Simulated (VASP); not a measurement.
# InSe2 (P4/nmm) in VASP: reference runs

Reference runs on InSe2: the cell as given and a disturbed copy.

All numbers are computed with VASP 6.6.1; they aren't measurements. Logs are shortened: lines on timing, memory, paths and dates and some standing lists are left out, and cuts for length are marked.

## (1) The crystal as given

It takes space group P4/nmm (No. 129, tetragonal). Conventional cell: a = 3.895 Å, b = 3.895 Å, c = 9.626 Å, α = 90.00°, β = 90.00°, γ = 90.00°. In (site symmetry 4mm) has 4 Se at 2.84 Å as nearest neighbours. Around Se (site symmetry -4m2) lie 4 Se at 2.75 Å. Se (site symmetry 4mm) has 4 In at 2.84 Å as nearest neighbours.

The cell comes from a database or a generator and needn't be the stable form of this composition.

## (2) Single point, PBE

File INCAR:

```
SYSTEM = InSe2
PREC = Accurate
ENCUT = 520
EDIFF = 1E-7
ISMEAR = -1
SIGMA = 0.05
LREAL = .False.
LASPH = .True.
NELM = 80
ALGO = Normal
ISIF = 2
LWAVE = .False.
LCHARG = .False.
GGA = PE
NBANDS = 34
```

File KPOINTS:

```
Automatic mesh
0
Gamma
  7 7 3
  0 0 0
```

File POSCAR:

```
InSe2
1.0
    3.8948930000      0.0000000000      0.0000000000
    0.0000000000      3.8948930000      0.0000000000
    0.0000000000      0.0000000000      9.6262310000
In Se
2 4
Direct
    0.5000000000      0.0000000000      0.2935320000
    0.0000000000      0.5000000000      0.7064680000
    0.5000000000      0.5000000000      0.0000000000
    0.0000000000      0.0000000000      0.0000000000
    0.5000000000      0.0000000000      0.6337880000
    0.0000000000      0.5000000000      0.3662120000
```

Potentials or basis: VASP PAW PBE potentials, release 64 (In_d, Se).

Command:

```bash
cat potpaw_PBE.64/In_d/POTCAR potpaw_PBE.64/Se/POTCAR > POTCAR
mpirun -np 1 vasp_std > vasp.out
```

OUTCAR:

```text
SYSTEM = InSe2
   PREC = Accurate
   ENCUT = 520
   EDIFF = 1E-7
   ISMEAR = -1
   LREAL = .False.
   LASPH = .True.
   NELM = 80
   ISIF = 2
   GGA = PE

 ion  position               nearest neighbor table
   1  0.500  0.000  0.294-   6 2.84   6 2.84   6 2.84   6 2.84   5 3.28
   2  0.000  0.500  0.706-   5 2.84   5 2.84   5 2.84   5 2.84   6 3.28
   3  0.500  0.500  0.000-   4 2.75   4 2.75   4 2.75   4 2.75
   4  0.000  0.000  0.000-   3 2.75   3 2.75   3 2.75   3 2.75
   5  0.500  0.000  0.634-   2 2.84   2 2.84   2 2.84   2 2.84   1 3.28
   6  0.000  0.500  0.366-   1 2.84   1 2.84   1 2.84   1 2.84   2 3.28

  LATTYP: Found a simple tetragonal cell.
 ALAT       =     3.8948930000
 C/A-ratio  =     2.4715007575

  Lattice vectors:

 A1 = (   3.8948930000,   0.0000000000,   0.0000000000)
 A2 = (   0.0000000000,   3.8948930000,   0.0000000000)
 A3 = (   0.0000000000,   0.0000000000,   9.6262310000)

Analysis of symmetry for initial positions (statically):
=====================================================================
 Subroutine PRICEL returns:
 Original cell was already a primitive cell.

 Routine SETGRP: Setting up the symmetry group for a
 simple tetragonal supercell.

 Subroutine GETGRP returns: Found 16 space group operations
 (whereof  8 operations were pure point group operations)
 out of a pool of 16 trial point group operations.

The static configuration has the point symmetry D_2d.
 The point group associated with its full space group is D_4h.

Analysis of symmetry for dynamics (positions and initial velocities):
=====================================================================
 Subroutine PRICEL returns:
 Original cell was already a primitive cell.

 Routine SETGRP: Setting up the symmetry group for a
 simple tetragonal supercell.

 Subroutine GETGRP returns: Found 16 space group operations
 (whereof  8 operations were pure point group operations)
 out of a pool of 16 trial point group operations.

The dynamic configuration has the point symmetry D_2d.
 The point group associated with its full space group is D_4h.

 Subroutine INISYM returns: Found 16 space group operations
 (whereof  8 operations are pure point group operations),
 and found     1 'primitive' translations

----------------------------------------------------------------------------------------

                                     Primitive cell

  volume of cell :     146.0318

  direct lattice vectors                    reciprocal lattice vectors
     3.894893000  0.000000000  0.000000000     0.256746463  0.000000000  0.000000000
     0.000000000  3.894893000  0.000000000     0.000000000  0.256746463  0.000000000
     0.000000000  0.000000000  9.626231000     0.000000000  0.000000000  0.103882818

  length of vectors
     3.894893000  3.894893000  9.626231000     0.256746463  0.256746463  0.103882818

  position of ions in fractional coordinates (direct lattice)
     0.500000000  0.000000000  0.293532000
     0.000000000  0.500000000  0.706468000
     0.500000000  0.500000000  0.000000000
     0.000000000  0.000000000  0.000000000
     0.500000000  0.000000000  0.633788000
     0.000000000  0.500000000  0.366212000

  ion indices of the primitive-cell ions
   primitive index   ion index
                 1           1
                 2           2
                 3           3
                 4           4
                 5           5
                 6           6

----------------------------------------------------------------------------------------

 KPOINTS: Automatic mesh

Automatic generation of k-mesh.
 Grid dimensions read from file:
 generate k-points for:    7    7    3

 Generating k-lattice:

  Cartesian coordinates                     Fractional coordinates (reciprocal lattice)
     0.036678066  0.000000000  0.000000000     0.142857143  0.000000000  0.000000000
     0.000000000  0.036678066  0.000000000     0.000000000  0.142857143  0.000000000
     0.000000000  0.000000000  0.034627606     0.000000000  0.000000000  0.333333333

  Length of vectors
     0.036678066  0.036678066  0.034627606

  Shift w.r.t. Gamma in fractional coordinates (k-lattice)
     0.000000000  0.000000000  0.000000000

 Subroutine IBZKPT returns following result:
 ===========================================

 Found     20 irreducible k-points:

 Following reciprocal coordinates:
            Coordinates               Weight
  0.000000  0.000000  0.000000      1.000000
  0.142857  0.000000  0.000000      4.000000
  0.285714  0.000000  0.000000      4.000000
  0.428571  0.000000  0.000000      4.000000
  0.142857  0.142857  0.000000      4.000000
  0.285714  0.142857  0.000000      8.000000
[... 12 lines left out ...]
  0.428571  0.285714  0.333333     16.000000
  0.428571  0.428571  0.333333      8.000000
   k-points           NKPTS =     20   k-points in BZ     NKDIM =     20   number of bands    NBANDS=     34
   number of dos      NEDOS =    301   number of ions     NIONS =      6
   total plane-waves  NPLWV =  64800
   dimension x,y,z NGX =    30 NGY =   30 NGZ =   72
   dimension x,y,z NGXF=    60 NGYF=   60 NGZF=  144
   ions per type =               2   4
   NGX,Y,Z   is equivalent  to a cutoff of  12.80, 12.80, 12.43 a.u.
   NGXF,Y,Z  is equivalent  to a cutoff of  25.61, 25.61, 24.87 a.u.
 SYSTEM =  InSe2
   PREC   = accura    normal or accurate (medium, high low for compatibility)
   ISTART =      0    job   : 0-new  1-cont  2-samecut
   ICHARG =      2    charge: 1-file 2-atom 10-const
   ISPIN  =      1    spin polarized calculation?
   LNONCOLLINEAR =      F non collinear calculations
   LSORBIT =      F    spin-orbit coupling
   LASPH  =      T    aspherical Exc in radial PAW
   ENCUT  =  520.0 eV  38.22 Ry    6.18 a.u.   7.24  7.24 17.90*2*pi/ulx,y,z
   NELM   =     80;   NELMIN=  2; NELMDL= -5     # of ELM steps
   EDIFF  = 0.1E-06   stopping-criterion for ELM
   LREAL  =      F    real-space projection
   EDIFFG = 0.1E-05   stopping-criterion for IOM
   NSW    =      0    number of steps for IOM
   IBRION =     -1    ionic relax: 0-MD 1-quasi-New 2-CG
   NFREE  =      0    steps in history (QN), initial steepest desc. (CG)
   ISIF   =      2    stress and relaxation
   ISYM   =      2    0-nonsym 1-usesym 2-fastsym
   POTIM  = 0.5000    time-step for ionic-motion
   TEBEG  =    0.0;   TEEND  =   0.0 temperature during run
   PSTRESS=    0.0 pullay stress
   NELECT =      50.0000    total number of electrons
   NUPDOWN=      -1.0000    fix difference up-down
   EMIN   =  10.00;   EMAX   =-10.00  energy-range for DOS
   EFERMI =   0.00;   METHOD = LEGACY
   ISMEAR =    -1;   SIGMA  =   0.05  broadening in eV -4-tet -1-fermi 0-gaus
   EFERMI_NEDOS =   21; number of points for ismear=-14 and -15
   IALGO  =     38    algorithm
   IMIX   =      4    mixing-type and parameters
     AMIX     =   0.40;   BMIX     =  1.00
     AMIX_MAG =   1.60;   BMIX_MAG =  1.00
  volume/ion in A,a.u.               =      24.34       164.25
  Fermi-wavevector in a.u.,A,eV,Ry     =   1.145291  2.164286 17.846635  1.311691
  Thomas-Fermi vector in A             =   2.281980
   LORBIT       =      0    0 simple, 1 ext, 2 COOP (PROOUT), +10 PAW based schemes
   GGA     = PE    functional components
   LHFCALC =     F    Hartree Fock is set to
   AEXX    =    0.0000 exact exchange contribution
   IVDW    =     0    specifies the selected vdW correction
   LEPSILON=     F    determine dielectric tensor
   LRPA    =     F    only Hartree local field effects (RPA)
 non-spin polarized calculation
  energy-cutoff  :      520.00
  volume of cell :      146.03
 maximum number of plane-waves:      3951
 NGX is ok and might be reduce to    30
   NGX = 15   NGY = 15   NGZ = 35

 number of electron      49.9999991 magnetization

 Free energy of the ion-electron system (eV)
  ---------------------------------------------------
  ext. energy  EPLUGINS =         0.00000000
  ---------------------------------------------------
  free energy    TOTEN  =       -20.30008044 eV

  energy without entropy =      -20.28112342  energy(sigma->0) =      -20.29060193

 E-fermi :   4.9897     XC(G=0):  -9.8756

 val. band max:        4.9280472836   @ k =   0.1429   0.0000   0.3333
 cond. band min:       4.9968286644   @ k =   0.2857   0.2857   0.3333
 fundamental gap:      0.0687813808
 Fermi energy:         4.9896516370

 k-point     1 :       0.0000    0.0000    0.0000
  band No.  band energies     occupation
      1     -10.1125      2.00000
      2      -9.5918      2.00000
      3      -9.5294      2.00000
      4      -9.3903      2.00000
      5      -9.3871      2.00000
      6      -9.3609      2.00000
[... 26 lines left out ...]
     33      11.2814      0.00000
     34      11.2823      0.00000

 k-point     2 :       0.1429    0.0000    0.0000
  band No.  band energies     occupation
      1      -9.9569      2.00000
      2      -9.5664      2.00000
      3      -9.4946      2.00000
      4      -9.3802      2.00000
      5      -9.3762      2.00000
      6      -9.3679      2.00000
[... 26 lines left out ...]
     33      10.9094      0.00000
     34      11.0059      0.00000

 k-point     3 :       0.2857    0.0000    0.0000
  band No.  band energies     occupation
      1      -9.5778      2.00000
      2      -9.5129      2.00000
      3      -9.4041      2.00000
      4      -9.3936      2.00000
      5      -9.3703      2.00000
      6      -9.3696      2.00000
[... 26 lines left out ...]
     33      10.7477      0.00000
     34      10.8198      0.00000
[... 556 lines left out ...]
 k-point    19 :       0.4286    0.2857    0.3333
  band No.  band energies     occupation
      1      -9.6192      2.00000
      2      -9.6161      2.00000
      3      -9.4127      2.00000
      4      -9.4008      2.00000
      5      -9.3892      2.00000
      6      -9.3884      2.00000
[... 26 lines left out ...]
     33      10.6787      0.00000
     34      10.9360      0.00000

 k-point    20 :       0.4286    0.4286    0.3333
  band No.  band energies     occupation
      1      -9.6979      2.00000
      2      -9.6977      2.00000
      3      -9.4055      2.00000
      4      -9.4017      2.00000
      5      -9.3908      2.00000
      6      -9.3882      2.00000
[... 26 lines left out ...]
     33      10.7726      0.00000
     34      11.1222      0.00000

------------------------ aborting loop because EDIFF is reached ----------------------------------------

  FORCE on cell =-STRESS in cart. coord.  units (eV):
  Direction    XX          YY          ZZ          XY          YZ          ZX
  --------------------------------------------------------------------------------------
  -------------------------------------------------------------------------------------
  Total       -0.4505741     -0.4505741      0.6138795      0.0000000      0.0000000      0.0000000
  in kB       -4.9434421     -4.9434421      6.7351362      0.0000000      0.0000000      0.0000000
  external PRESSURE =      -1.0505827 kB  Pullay stress =       0.0000000 kB

 VOLUME and BASIS-vectors are now :
 -----------------------------------------------------------------------------
  energy-cutoff  :      520.00
  volume of cell :      146.03
      direct lattice vectors                 reciprocal lattice vectors
     3.894893000  0.000000000  0.000000000     0.256746463  0.000000000  0.000000000
     0.000000000  3.894893000  0.000000000     0.000000000  0.256746463  0.000000000
     0.000000000  0.000000000  9.626231000     0.000000000  0.000000000  0.103882818

 POSITION                                       TOTAL-FORCE (eV/Angst)
 -----------------------------------------------------------------------------------
      1.94745      0.00000      2.82561         0.000000      0.000000      0.091771
      0.00000      1.94745      6.80062         0.000000      0.000000     -0.091771
      1.94745      1.94745      0.00000         0.000000     -0.000000      0.000000
      0.00000      0.00000      0.00000         0.000000      0.000000      0.000000
      1.94745      0.00000      6.10099         0.000000      0.000000      0.045789
      0.00000      1.94745      3.52524        -0.000000     -0.000000     -0.045789
 -----------------------------------------------------------------------------------
    total drift:                                0.000000      0.000000      0.000000

  FREE ENERGIE OF THE ION-ELECTRON SYSTEM (eV)
  ---------------------------------------------------
  free  energy   TOTEN  =       -20.3000804392 eV

  energy  without entropy=      -20.2811234156  energy(sigma->0) =      -20.29060193
```

Wall time 1.8 min (1 thread of Intel Xeon Platinum 8488C (Sapphire Rapids), shared host); peak memory 0.27 GiB.

Results:

```yaml
Free_energy: -20.3001 eV
Pressure: -0.1 GPa
Largest_force: 0.092 eV/Å
Band_gap_on_the_k_mesh: none (metal or under the smearing width)
```

Forces on the atoms (eV/Å):
```
In   0.000  0.000  0.092
In   0.000  0.000 -0.092
Se   0.000  0.000  0.000
Se   0.000  0.000  0.000
Se   0.000  0.000  0.046
Se   0.000  0.000 -0.046
```

Stress tensor (GPa, compression positive):
```
-0.49  0.00  0.00
 0.00 -0.49  0.00
 0.00  0.00  0.67
```

Levels at points of the mesh, in eV from the Fermi level:
```tsv
k point	band 21	band 22	band 23	band 24	band 25	band 26	band 27	band 28	band 29	band 30
(0.00, 0.00, 0.00)	-2.25	-1.90	-1.60	-1.60	0.25	0.68	2.84	2.84	3.39	4.47
```

(Continued in part 2 of 2.)
